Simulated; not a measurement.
input.yaml for ZnO

```yaml
crystal:
  lattice:
    - [0.0, 2.2792549951, 2.2792549951]
    - [2.2792549951, 0.0, 2.2792549951]
    - [2.2792549951, 2.2792549951, 0.0]
  atoms:
    - { symbol: Zn, position: [0.0, 0.0, 0.0] }
    - { symbol: O, position: [0.75, 0.75, 0.75] }
basis:
  ecutwfc: 420
kpoints:
  mp_grid: { kspacing: 0.5 }
hamiltonian:
  xc: pbe
scf:
  occupations: { method: gaussian, width: 0.1 }
  max_iter: 80
  convergence: { dr2_threshold: "1e-9 eV" }
output:
  forces: true
  stress: true
  eigenvalues: true
```

Command:

```bash
dft run input.yaml --threads 1 --pin off --max-ram 1331MiB --backend cpu --events-out ev --progress --plain --runs-dir out
```

From the log (HF is the Harris–Foulkes energy, dr2 the density residual in eV):

```text
Warning: output.stress: scf.convergence.dr2_threshold = 1e-9 eV is looser than the 2e-10 eV advised for a printed stress (1e-10 eV for each atom of the cell: 2). What an SCF threshold leaves in a stress goes as its square root, and in the free energy as the threshold itself …
Pseudopotential: Zn, paw, valence charge 12, recommended cutoff 420 eV (normal)
Pseudopotential: O, paw, valence charge 6, recommended cutoff 420 eV (normal)
Crystal: 2 atoms, lattice volume = 23.681 Å³
Basis set: ecut = 420 eV, 459 PW (Γ), exchange–correlation on 48×48×48 points (8 copies of the dense FFT grid, shifted against one another)
Bands: 13, of which v1, the nominal top of the filled ones, is band 9 counted from 1 (8 counted from 0)
Symmetry: 24 space group operations
Space group: F-43m (ITA 216), of the structure as read, at distance tolerance 2.9e-5 Å
k-points: 10 of 125 (time reversal used)
Initial density: superposition of atomic densities, corrected by the library's trained network
SCF iter   1: HF=-3886.809282 eV  Δρ=9.03e-4  dr2=1.34e-4
SCF iter   2: HF=-3886.810326 eV  Δρ=7.94e-4  dr2=8.77e-5
SCF iter   3: HF=-3886.810313 eV  Δρ=3.05e-4  dr2=8.40e-6
SCF iter   4: HF=-3886.810347 eV  Δρ=1.77e-4  dr2=3.28e-6
   ...
SCF iter   7: HF=-3886.810343 eV  Δρ=1.53e-5  dr2=4.27e-8
SCF iter   8: HF=-3886.810343 eV  Δρ=8.58e-6  dr2=1.35e-8
SCF iter   9: F=-3886.810343 eV  HF=-3886.810343 eV  Δρ=2.19e-6  dr2=8.75e-10
SCF 1 converged in 9 iterations: F = -3886.810343 eV  dr2 = 8.75e-10
SCF converged after 9 iterations
Free energy (F): -3886.810343 eV
E sigma→0 (E₀):  -3886.810343 eV
Entropy (-TS):   -0.000000 eV (-0.000 meV/atom)
Fermi energy:    7.659967 eV
--- Forces (eV/Å), atoms counted from 1 ---
  atom   1  Zn    -0.00000000     0.00000000    -0.00000000
  atom   2  O     -0.00000000     0.00000000    -0.00000000
--- Stress (GPa, compression-positive) ---
        5.486337       0.000000      -0.000000
        0.000000       5.486337       0.000000
       -0.000000       0.000000       5.486337
  P = ⅓ Tr σ = 5.4863 GPa (54.863 kbar)
```

The inputs are trials, many of them unsound on purpose. Their numbers show the effect of the settings and aren't properties of the material.

Cost: of two timed runs behind this (PBE single point; inputs of 2 atoms), the shorter took 2.4 s of wall time and the longer 2.5 s, on one thread (processor not recorded). The program was a development build.
